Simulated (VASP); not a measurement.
Runs of VASP 6.6.1 on MgTe. It takes space group P6_3mc (No. 186, hexagonal). Conventional cell: a = 4.520 Å, b = 4.520 Å, c = 7.330 Å, α = 90.00°, β = 90.00°, γ = 120.00°. Te (site symmetry 3m) is surrounded by 4 Mg at 2.74 to 2.82 Å. Around Mg (site symmetry 3m) lie 4 Te at 2.74 to 2.82 Å. 

```csv
task,level,potentials or basis,cell,k mesh,cutoff (eV),grid for exact exchange (PRECFOCK),mesh quality,gap on the mesh (eV),pressure (GPa),relaxed volume (Å³/atom),largest force (eV/Å)
band structure,PBE,"VASP PAW PBE potentials, release 54 (Te, Mg)",as given,7 × 7 × 4,500,-,not flagged,2.55,2.4,-,0.24
band structure,HSE03,"VASP PAW PBE potentials, release 64 (Te, Mg)",as given,4 × 4 × 2,520,Fast,coarse,(a),1.7,-,0.24
relaxation of cell and atoms,PBE,"VASP PAW PBE potentials, release 54 (Te, Mg)",relaxed,7 × 7 × 4,600,-,not flagged,2.37,0.0,(b),-
band structure,PBE,"VASP PAW PBE potentials, release 54 (Te, Mg)",as given,7 × 7 × 4,520,-,not flagged,2.55,-,-,-
relaxation of cell and atoms,PBE,"VASP PAW PBE potentials, release 54 (Te, Mg)",relaxed,7 × 7 × 4,580,-,not flagged,2.37,0.0,34.44,-
```

Alike in all rows: no spin polarisation; smearing fermi-dirac 0.05 eV.

Q: Fill in the values left out.

A: (a) 3.13; (b) 34.47.

Caveats: some runs use coarse meshes; spin-orbit coupling is left out, which moves the levels of the heavy elements; the PAW data sets were made with another functional, which shifts forces and pressure a little (some runs).

A k mesh can miss the band edges, and the runs leave out spin-orbit coupling on Te.

Wall time of the runs with 4 atoms in the input: PBE band structure (2 runs), 57 to 82 s each on one MPI rank of Intel Xeon Platinum 8559C (Emerald Rapids); PBE cell relaxation (2 runs), 2.1 to 2.5 min each on one MPI rank of Intel Xeon Platinum 8559C (Emerald Rapids); HSE03 band structure, 29 min on one MPI rank of AMD EPYC 7571. Launch command: `mpirun -np 1 vasp_std > vasp.out`. Each time covers all that its run computed. The hosts were shared with other jobs.
